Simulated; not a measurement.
CuCl: equation of state with PBEsol

CuCl:

```xyz
2
Lattice="1.9172 1.1069 3.0686 -1.9172 1.1069 3.0686 0.0000 -2.2137 3.0686" Properties=species:S:1:pos:R:3 pbc="T T T"
Cu    0.0000    0.0000    9.0887
Cl    0.0000    0.0000    2.2619
```

The cell is a database's computed one.

- Program: an electronic-structure code
- Task: equation of state
- Functional: PBEsol
- Potentials or basis: all-electron LAPW, scalar-relativistic
- Basis error allowed: 0.001 eV/atom
- k mesh: 9 × 9 × 9
- Occupations: fermi-dirac, width 0.05 eV
- Spin: no spin polarisation

```json
{
 "Equilibrium volume": "18.51 Å³/atom",
 "Bulk modulus at fixed shape and positions": "63 GPa",
 "Pressure derivative of the bulk modulus": "5.2"
}
```

Energy against volume, from the lowest point:
| volume (Å³/atom) | energy (meV/atom) |
| --- | --- |
| 18.363 | 0.00 |
| 18.754 | 0.38 |
| 19.144 | 3.73 |
| 19.535 | 9.70 |
| 19.926 | 17.96 |
| 20.316 | 28.23 |
| 20.707 | 40.26 |

All runs of the series together: 3.7 min on 1 thread of Intel(R) Xeon(R) Processor @ 2.70GHz, on a shared host.

Caveat: the cell was scaled at fixed shape and fractional positions, which overstates the stiffness of a crystal with free parameters, most of all of layers and chains; the run has no spin polarisation.
